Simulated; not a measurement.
Runs of the program on VSe2. It takes space group P-3m1 (No. 164, trigonal). Conventional cell: a = 3.355 Å, b = 3.355 Å, c = 6.134 Å, α = 90.00°, β = 90.00°, γ = 120.00°. Se (site symmetry 3m) is surrounded by 3 V at 2.47 Å. V (site symmetry -3m) has 6 Se at 2.47 Å as nearest neighbours.

| level | U | hubbard projectors | double counting | gap on the mesh (eV) | pressure (GPa) | moment (μB) | relaxed volume (Å³/atom) |
| --- | --- | --- | --- | --- | --- | --- | --- |
| LDA+U | V d U = 4 eV | ortho-atomic (the default) | fll (the default) | none | 0.0 | 1.45 | 19.94 |
| LDA | - | - | - | none | 0.0 | (b) | (c) |
| LDA+U | V d U = 1 eV | ortho-atomic (the default) | fll (the default) | none | 0.0 | 0.69 | 18.46 |
| LDA+U | V d U = 2 eV | ortho-atomic (the default) | fll (the default) | none | 0.0 | 1.15 | (a) |

Alike in all rows: task relaxation of cell and atoms; potentials or basis built-in PAW; spin collinear, ferromagnetic start; cell relaxed; k mesh 9 × 9 × 5; cutoff (eV) 420; smearing fermi-dirac 0.05 eV.

Problem. Estimate the missing entries.

Solution. (a) 18.89; (b) 0.00; (c) 18.19.

Caveats: the plane-wave basis is chosen anew once the cell has moved, so the energies of steps on either side of that aren't comparable; the PAW data sets come from PBE, with cores solved anew for the run's functional, which leaves a small shift of forces and pressure; the magnetic or orbital state may not be the lowest (some runs); the starting moments weren't kept (some runs).

A k mesh can miss the band edges, and the runs leave out spin-orbit coupling on Se.

A gap of «none» marks a metal or a gap under the smearing width.

Wall time of the runs with 3 atoms in the input, where recorded: LDA cell relaxation, 44 s; LDA+U cell relaxation (2 runs), 1.9 min each. They ran on 2 threads of Arm Neoverse V2. Launch command: `dft run input.yaml --threads 2 --pin off --max-ram 5632MiB --backend cpu --events-out ev --progress --plain --runs-dir out`. This isn't a like-for-like benchmark. The hosts were shared, and the program was a development build.
